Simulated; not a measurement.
ZrNbN₂: what symmetry allows forces and stress to be

```
Zr Nb N
1.0
     1.67250    0.90493    5.29121
    -1.67250    0.90493    5.29121
     0.00000   -1.94534    5.31558
Zr Nb N
1 1 2
Direct
  0.49237 0.49237 0.50865
  0.01069 0.01069 0.00132
  0.75666 0.75666 0.71319
  0.24028 0.24028 0.27685
```

Method: DFT PBE, scalar-relativistic, plane waves, PAW.

Settings: cutoff 420 eV, Γ-centred mesh 14×14×14 on the computed 4-atom cell, Gaussian smearing of 0.10 eV; no spin polarisation.

This distorted cell has space group Cm, with 2 operations.

Q: Without a calculation: in which directions can each atom feel a force?

A: A force must be left unchanged by every operation that keeps its atom in place, so it lies in the space that those operations leave fixed. Atoms that the group maps onto each other feel forces of one size.
```json
{"atom": "Zr1", "site symmetry": "m", "operations at the site": "2", "equivalent to atom": "1", "allowed force (Cartesian)": "in the plane normal to (1.00, 0.00, 0.00)"}
{"atom": "Nb2", "site symmetry": "m", "operations at the site": "2", "equivalent to atom": "2", "allowed force (Cartesian)": "in the plane normal to (1.00, 0.00, 0.00)"}
{"atom": "N3", "site symmetry": "m", "operations at the site": "2", "equivalent to atom": "3", "allowed force (Cartesian)": "in the plane normal to (1.00, 0.00, 0.00)"}
{"atom": "N4", "site symmetry": "m", "operations at the site": "2", "equivalent to atom": "4", "allowed force (Cartesian)": "in the plane normal to (1.00, 0.00, 0.00)"}
```

That leaves 8 independent force components of 12, tied by 2 conditions that the forces sum to zero, so 6 remain. A relaxation in this cell that keeps the symmetry moves the atoms in these directions alone.

Q: And the stress tensor?

A: It must be invariant under the point group, which leaves 4 independent components: xz, xy vanish.

Q: Do the computed values obey this?

A: Yes. Forces (eV/Å):
```
Zr1  0.000  0.278  0.029
Nb2  0.000  0.237 -0.969
N3   0.000 -0.975  1.076
N4   0.000  0.459 -0.135
```

Stress (GPa, compression positive, xx yy zz yz xz xy): -22.53 -19.12 -18.12 1.84 0.00 0.00. The program imposes the same operations on density, forces and stress, so this confirms the analysis and is no independent test of the calculation.

Spin polarisation was left out, and a magnetic state may lie lower.

The PBE single point behind this (4 atoms in its input) took 38 s of wall time on one thread (processor not recorded). The program was a development build.
